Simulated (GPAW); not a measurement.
Crystal: Ge.

```xyz
2
Lattice="1.4881 -2.5947 0.0000 1.4881 2.5947 0.0000 0.0000 0.0000 4.7276" Properties=species:S:1:pos:R:3 pbc="T T T"
Ge    1.4881    0.8643    1.1819
Ge    1.4881   -0.8643    3.5457
```

This isn't the form of Ge at room conditions, which is diamond.

- Program: GPAW 26.7.0
- Task: relaxation of cell and atoms
- Functional: PBEsol
- Dispersion: D4
- Potentials or basis: PAW data sets generated in the run's folder for this functional
- Cutoff: 600 eV
- Basis: pw
- k mesh: 10 × 10 × 6
- Occupations: fermi-dirac, width 0.05 eV
- Spin: no spin polarisation

At the start: pressure -1.7 GPa; volume 18.25 Å³/atom.

Question: How do energy, volume and symmetry change on relaxing?

Answer: Over 11 steps the energy falls by 6.0 meV/atom and the volume is 17.82 Å³/atom (-2.4 %); space group Cmcm (No. 63, to 0.05 Å).

Step by step:
```csv
step,energy change (eV),largest force (eV/Å),pressure (GPa),volume (Å³)
1,0.0000,0.0007,-1.74,36.51
2,-0.0021,0.0008,-1.43,36.35
3,-0.0084,0.0043,0.46,35.47
4,-0.0090,0.0054,0.52,35.44
5,-0.0110,0.0100,0.31,35.47
6,-0.0112,0.0094,0.09,35.57
7,-0.0113,0.0096,-0.03,35.62
8,-0.0114,0.0100,-0.11,35.65
9,-0.0117,0.0111,-0.21,35.69
10,-0.0119,0.0123,-0.20,35.69
11,-0.0120,0.0129,-0.08,35.63
```

Final structure:
```
Ge
1.0
     1.45059   -2.57064    0.00000
     1.45059    2.57064    0.00000
     0.00000    0.00000    4.77799
Ge
2
Cartesian
  1.4506 0.8518 1.1945
  1.4506 -0.8518 3.5835
```

Caveat: the real-space grid changes only in steps as the cell moves; pairwise dispersion overbinds metals, which lowers pressure and volume.

The PBEsol+D4 cell relaxation behind this (2 atoms in its input) needed 5.6 min (wall time) on one thread of Arm Neoverse V1. The host was shared, so the time is rough.
